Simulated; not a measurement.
# YHg in the CsCl-type structure

**What was measured.** A cell as deposited of cubic YHg (space group Pm-3m), temperature not stated, from the Crystallography Open Database (1963), has a = 3.680 Å and 24.92 Å³/atom.

The computed numbers are results of PBE, scalar-relativistic (no spin polarisation) in a plane-wave PAW code at 420 eV, Γ-centred 10×10×10 mesh, 0.05 eV Gaussian smearing. The datasets are the program's generated set soft_2.

```
CELL_PARAMETERS angstrom
3.72826 0.00000 0.00000
0.00000 3.72826 0.00000
0.00000 0.00000 3.72826
ATOMIC_POSITIONS crystal
Y 0.00000 0.00000 0.00000
Hg 0.50000 0.50000 0.50000
```

The start was a prototype's sites filled with these elements; the Crystallography Open Database holds the compound in this structure.

The geometry was relaxed with PBE and stays fixed; the gap of the first row includes a band path, the others are on their meshes. A negative pressure means that the level wants a smaller cell.

```
                       level    k-mesh  gap (eV)  P (GPa)  rough cost (core-min)
                         PBE  10×10×10     metal      0.0                      –
PBE with spin–orbit coupling  10×10×10     metal     -0.7                    0.5
                      PBEsol  10×10×10     metal     -3.3                   0.06
```

(1) What do the gap and the pressure become under LDA (10×10×10)?

(2) What do the gap and the pressure become under r²SCAN (10×10×10, 500 eV)?

Answers:

(1) Gap zero (metallic), pressure -5.6 GPa; cost about 4 core-seconds.

(2) Gap zero (metallic), pressure -1.3 GPa; cost about 10 core-seconds.

**Why the levels differ.**

To first order a pressure P at this geometry moves the equilibrium volume by ΔV/V ≈ P/B0, with B0 = 64 GPa from PBE's equation of state: PBE with spin–orbit coupling −0.73/64.0 = −1.1 %, about 25.6 Å³/atom; r²SCAN −1.29/64.0 = −2.0 %, about 25.4 Å³/atom; PBEsol −3.30/64.0 = −5.2 %, about 24.6 Å³/atom; LDA −5.62/64.0 = −8.8 %, about 23.6 Å³/atom (from 25.91). These are estimates, not relaxations, and those over 6 % overshoot where the cell shrinks, since it stiffens.

The database's cell has 24.92 Å³/atom; among these estimates PBEsol comes closest. Those rows lack spin–orbit coupling, which by its own row shifts the volume by −1.1 %, enough to change the order.

The pressures rise from LDA over PBEsol to PBE. The gradient terms favour an uneven density and so weaken the binding; PBEsol's are smaller than PBE's, and LDA has none.

**Against experiment.** PBE gives 3.728 Å and 25.91 Å³/atom, +4.0 % in volume (+1.3 % in length) from the database's cell. PBE usually overestimates volumes by a few per cent. Spin–orbit coupling, left out, also moves the volume of such heavy elements' compounds.

Pressures are a third of the stress tensor's trace; costs are rough, on shared cores (Arm Neoverse V1).

All levels agree that YHg is a metal, but this is no independent test of the functionals. The primitive cell holds one formula unit and an odd number of electrons, so doubly degenerate bands cannot all be completely filled or empty. Bonding probably combines Y d–Hg p hybridisation with some charge transfer from electropositive yttrium to mercury. Mercury's filled, relativistically stabilised 6s shell leaves its 6p states as the natural acceptors. Spin–orbit coupling lowers the p₁/₂ branch of these states, which may strengthen the bonding and would fit the small contraction found.

The volume is the more discriminating result. If the spin–orbit shift carries over between functionals, it would bring r²SCAN closer to the measured cell and take PBEsol further below it, so PBEsol's apparent lead may owe something to cancelling errors. The calculations support a metallic CsCl-type phase with a reasonable lattice constant, but don't show whether it is stable against decomposition into neighbouring Y–Hg compounds.
